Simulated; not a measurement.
## LaSb₁₂Os₄: field gradients at two levels of theory

Cell: a Materials Project structure (computed, not necessarily an observed phase).

Space group Im-3 (No. 204); a = 9.3662 Å.

```
site  Wyckoff  site symmetry       x       y       z
  La       2a           m-3.  0.0000  0.0000  0.0000
  Sb      24g            m..  0.1574  0.3404  0.0000
  Os       8c           .-3.  0.2500  0.2500  0.7500
```

One atom of each set is listed; the run and its k-mesh use a cell of 17 atoms with edges of 8.11, 8.11, 8.11 Å.

First run. Level of theory: DFT, PBE, plane waves and PAW, scalar-relativistic, 420 eV cutoff, Γ-centred 5×5×5 k-points, Fermi–Dirac smearing 0.05 eV.

| site | V_zz (10²¹ V/m²) | η |
| --- | --- | --- |
| Sb | -19.98 | 0.42 |
| Os | 11.62 | 0.00 |

Second run. The same atoms and settings, except that the functional is r2SCAN and the cutoff is 500 eV.

(1) Given the first result, estimate the second.

## Answers

(1) 

```csv
site,V_zz,η,change of V_zz
Sb,-20.3,0.41,-0.31
Os,12.06,0.00,+0.44
```

The largest change of V_zz is on Os, from 11.62 to 12.06. In per cent, |V_zz| changes by +2 on Sb, +4 on Os (all sites that start above 2). Sites without a gradient aren't listed.

With no gap above 0.1 eV, as in a metal, the gradients can converge slowly in k. Spin–orbit coupling is left out, which by the program's warning shifts gradients at and beside heavy atoms such as Os by some per cent, and by up to a factor of two. With these PAW files V_zz is typically within 2 to 3 % of all-electron values, but misses above 10 % occur on Sb.

Run times: of two timed runs behind this (inputs of 17 atoms), the shorter took 85 s of wall time and the longer 2.9 min, on one thread of Arm Neoverse V2. Launch command: `dft run input.yaml --threads 1 --pin off --max-ram 2560MiB --backend cpu --events-out ev --progress --plain --runs-dir out`. The hosts were shared, and the program was a development build.
